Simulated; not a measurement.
## Ti3C2: a sublattice moved along a line

Method: DFT r2SCAN, scalar-relativistic, plane waves, PAW. Cutoff 500 eV, Γ-centred 12×12×4 k-points, Gaussian smearing of 0.15 eV. No spin polarisation. Energies are free energies at this smearing, counted from the undisturbed cell; pressure is positive in compression.

The starting cell (relaxed at this level; it needn't be the usual structure):

```xyz
10
Lattice="3.0640 0.0000 0.0000 -1.5320 2.6535 0.0000 0.0000 0.0000 15.1185" Properties=species:S:1:pos:R:3 pbc="T T T"
Ti    0.0000    1.7690   12.7630
Ti    1.5320    0.8845    5.2037
Ti    1.5320    0.8845    2.3555
Ti    0.0000    1.7690    9.9148
Ti    0.0000    0.0000    0.0000
Ti    0.0000    0.0000    7.5593
C     1.5320    0.8845   13.8208
C     0.0000    1.7690    6.2615
C     1.5320    0.8845    8.8570
C     0.0000    1.7690    1.2977
```

Every C atom is moved by x along the Cartesian unit vector (-0.500, -0.866, 0.000); the cell and all other atoms stay fixed. The cell is metallic on the mesh throughout.

```tsv
x (Å)	ΔE (meV/cell)	force along x on the moved atoms (eV/Å)	pressure (GPa)
-0.2000	1205.4	11.98	3.9
-0.1000	302.7	6.04	1.0
0.0000	0.0	0.00	0.0
0.0250	18.9	?	?
0.0500	75.7	-3.03	0.3
0.0750	170.3	-4.54	0.6
0.1250	472.5	?	?
0.1500	679.8	-9.04	2.2
0.1750	924.2	-10.52	3.0
```

By symmetry 0.2000 repeats -0.2000, -0.1500 repeats 0.1500, 0.1000 repeats -0.1000, -0.0500 repeats 0.0500 in energy, with the opposite slope along the path.

(1) Give the withheld values.

Results:

(1) force along x on the moved atoms (eV/Å) at x (Å) = 0.0250: -1.52; pressure (GPa) at x (Å) = 0.0250: 0.1; force along x on the moved atoms (eV/Å) at x (Å) = 0.1250: -7.54; pressure (GPa) at x (Å) = 0.1250: 1.5.

Cost: 9 of the runs behind this (r2SCAN single point; inputs of 10 atoms) took 21 to 40 s of wall time each (median 33 s), on 2 threads of AMD EPYC 7R43 (Zen 3) or Intel Xeon 6975P-C (Granite Rapids). Launch command: `dft run input.yaml --threads 2 --pin off --max-ram 5120MiB --backend cpu --events-out ev --progress --plain --runs-dir out`. The hosts were shared with other jobs. The program was a development build.
